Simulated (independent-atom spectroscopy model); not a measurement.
## Microprobe k-ratios of NaNbSe₂

Material: NaNbSe₂, density 5.656 g/cm³ (from a cell in the Crystallography Open Database). Simulated microprobe data: single-scattering Monte Carlo (8000 tracks, Dirac elastic cross sections, Joy-Luo stopping), k-ratios against notional pure-element standards, absorption on the way out, no fluorescence or Coster-Kronig feeding. H to Be give no line.

Input settings:

```yaml
task: "epma"
elements: ["Na", "Nb", "Se"]
counts: [1, 1, 2]
density: 5.656   # g/cm^3
beam_energy: 10.0   # keV
take_off_angle: 52.5   # deg
```

Beam 10 keV at normal incidence, take-off angle 52.5°.

| line | mass share (%) | k-ratio | k / mass fraction | escaping fraction | mean depth (nm) |
| --- | --- | --- | --- | --- | --- |
| Na Kα | 8.4 | 0.0837 | 1.00 | 0.74 | 160 |
| Nb Lα | 33.9 | 0.298 | 0.88 | 0.83 | 150 |
| Se Lα | 57.7 | 0.529 | 0.92 | 0.83 | 160 |

Run: 0.49 s of CPU time on 1 thread of Intel(R) Xeon(R) Processor @ 2.60GHz (shared host), peak memory 0.87 GiB. The time includes the standards where they had not yet been cached.
